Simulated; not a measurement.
Level of theory: DFT PBE, scalar-relativistic, plane waves, PAW. Settings: cutoff 420 eV, Γ-centred meshes spaced at most about 0.3 Å⁻¹ (2π included), Gaussian smearing. Spin is collinear.

These are static total energies at zero pressure.

Question: Order these relaxed structures of Cs2MnS2 by energy, lowest first, with the energy over the lowest of them.
A.
(parallel moments up to 3.8 μB)
```
Cs Mn S
1.0
     5.83059    0.00000    0.00000
    -2.91529    5.04944    0.00000
     0.00000    0.00000   12.57635
Cs Mn S
2 1 2
Cartesian
  0.0000 3.3663 9.1176
  0.0000 3.3663 3.4588
  2.9153 1.6831 6.2882
  2.9153 1.6831 4.0833
  2.9153 1.6831 8.4930
```

B.
(opposed moments near 3.8 μB)
```
Cs Mn S
1.0
    -3.13773    3.78897    6.99073
     3.13773   -3.78897    6.99073
     3.13773    3.78897   -6.99073
Cs Mn S
4 2 4
Direct
  0.81362 0.39805 0.91559
  0.18638 0.10197 0.58443
  0.51754 0.60195 0.41557
  0.48246 0.89803 0.08441
  0.00000 0.00000 0.00000
  0.00000 0.50000 0.50000
  0.73686 0.15732 0.07953
  0.26314 0.34266 0.42046
  0.92221 0.84268 0.57954
  0.07780 0.65734 0.92047
```

Answer: B (0 meV/atom), A (337 meV/atom). Forms: B Ibam; A P-6m2. Counting S atoms around Cs and Mn (those within 1.25 times the shortest such distance or 1.15 times the sum of covalent radii): B has Cs 6, Mn 4; A has Cs 3, Mn 2. Origin: A, invented; B, reached from a Materials Project cell.

No dispersion correction is applied, so the spacing and binding between layers, chains or molecules are poorly described (P-6m2), and this can change margins and order among such cells. No Hubbard U is applied to the 3d shell of Mn. Another magnetic order may lie lower. Cells relaxed within their symmetry can be saddle points. Some candidate types were left out of the draw beforehand, so a known form may be missing.
